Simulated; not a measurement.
Competing spin states in BaMnO₃

```
CELL_PARAMETERS angstrom
5.69910 0.00000 0.00000
-2.84955 4.93557 0.00000
0.00000 0.00000 4.81480
ATOMIC_POSITIONS crystal
Ba 0.33333 0.66667 0.75000
Ba 0.66667 0.33333 0.25000
Mn 0.00000 0.00000 0.00000
Mn 0.00000 0.00000 0.50000
O 0.14950 0.29900 0.25000
O 0.85050 0.14950 0.75000
O 0.70100 0.85050 0.25000
O 0.85050 0.70100 0.75000
O 0.14950 0.85050 0.25000
O 0.29900 0.14950 0.75000
```

Computed with plane-wave PAW DFT: r2SCAN, 500 eV cutoff, 6×6×6 Γ-centred mesh, fermi-dirac occupations of width 0.050 eV. The atoms are fixed and numbered as listed; spin is collinear, without spin-orbit coupling.

The cycle has several fixed points for this cell. Moments (μB):

```json
{"state": "A", "Mn3": "0.00", "Mn4": "0.00", "other atoms together": "0.00", "size of the net moment a cell": "0.00"}
{"state": "B", "Mn3": "2.49", "Mn4": "2.49", "other atoms together": "0.26", "size of the net moment a cell": "6.00"}
{"state": "C", "Mn3": "2.41", "Mn4": "-2.41", "other atoms together": "0.00", "size of the net moment a cell": "0.00"}
```

Site moments are taken in small spheres that don't touch (radius about 0.4 of the atom's shortest bond), so those of the magnetic atoms read low, and they needn't add up to the net moment. State A was run without spin polarisation.

Task: Rank the states by energy at zero smearing.

Result: State C (antiparallel, compensated) is lowest; B (parallel moments) lies 34 meV above it, A (without moments) lies 347 meV above it, all counted an atom of the cell.

Task: Which states have a gap on the mesh, and what pressure does each exert on this cell?

Result: A: no gap, -5.8 GPa; B: gap 1.03 eV, 0.7 GPa; C: gap 2.76 eV, -0.6 GPa (positive in compression). Moments take up room: without them the pressure is lower, so that state wants a smaller cell.

Task: Compare the parallel order B with the antiparallel order C.

Result: Between B and C the moments keep their size (2.49 against 2.41 μB in the mean), so the difference mostly measures the exchange between the flipped sites: the antiparallel order gains 169 meV for each Mn atom. The nearest flipped pair stands 2.41 Å apart. Flipped pairs are linked through O; the widest Mn–O–Mn angle among the nearer links is 78°, at 2.41 Å between the metal atoms. Links near a right angle give weak superexchange that is often ferromagnetic, yet here the antiparallel order wins.

Task: What does magnetism gain here?

Result: 347 meV an atom of the cell, or 1737 meV for each Mn atom, against state A, which has none. A run without spin would miss this and give wrong energies and forces. That state isn't the paramagnet, which keeps its moments, so this is no ordering energy.

The cell is that of a Crystallography Open Database entry, unchanged.

Caveats: only orders that fit this cell and collinear spins were tried, so the true order may need a larger cell or canted moments; atoms and cell are not relaxed, and each state would relax in its own way; semilocal functionals without U often misplace the states of 3d oxides, halides and chalcogenides; the k mesh is coarse, so differences of a few meV are uncertain where a state is a metal; one start a pattern, so a lower state of the same pattern may exist.
